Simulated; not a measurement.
# SrGaGeH: pressure against volume

SrGaGeH, P3m1, a = 4.213 Å, c = 4.990 Å. The structure is a COD entry; whether it is the stable form wasn't checked. The program: r2SCAN, PAW, 500 eV, Γ-centred 9×9×6 mesh on 4 atoms, Gaussian smearing 0.02 eV; no spin polarisation. Shape and atoms are relaxed at each volume; pressure is positive in compression.

| V (Å³/atom) | P (GPa) |
| --- | --- |
| 18.026 | 3.52 |
| 18.601 | 1.64 |
| 19.177 | 0.01 |
| 19.752 | -1.39 |
| 20.327 | ? |

Task: Take V0 = 19.177 Å³/atom, count pressures from its P0 = 0.01 GPa, fit the third-order Birch–Murnaghan form to the other rows, and predict the missing pressure.

Result: With the Eulerian strain f = ½[(V0/V)^(2/3) − 1] and y = (P − P0)/[3f(1 + 2f)^(5/2)], the form is the line y = B0 + 1.5 B0 (B0′ − 4) f. Rows (f, y): 0.02106, 50.1; 0.01027, 50.3; -0.00975, 50.3. Means f = 0.007193, y = 50.233; Σ(Δf)² = 0.0004888, ΣΔfΔy = -0.002773; the slope is their ratio. y = 50.27 − 5.673 f GPa, so B0 = 50.3 GPa and B0′ = 4 + 2 × (-5.673)/(3 × 50.27) = 3.92. At V = 20.327, f = -0.01904, y = 50.38 and P = -2.60 GPa. The run gave -2.60 GPa, the same to the digits shown. The form still works here, 33 % of the fitted range beyond its end.

Cost: 5 runs of about 14 core-minutes in all, on Arm Neoverse V2 (shared hosts).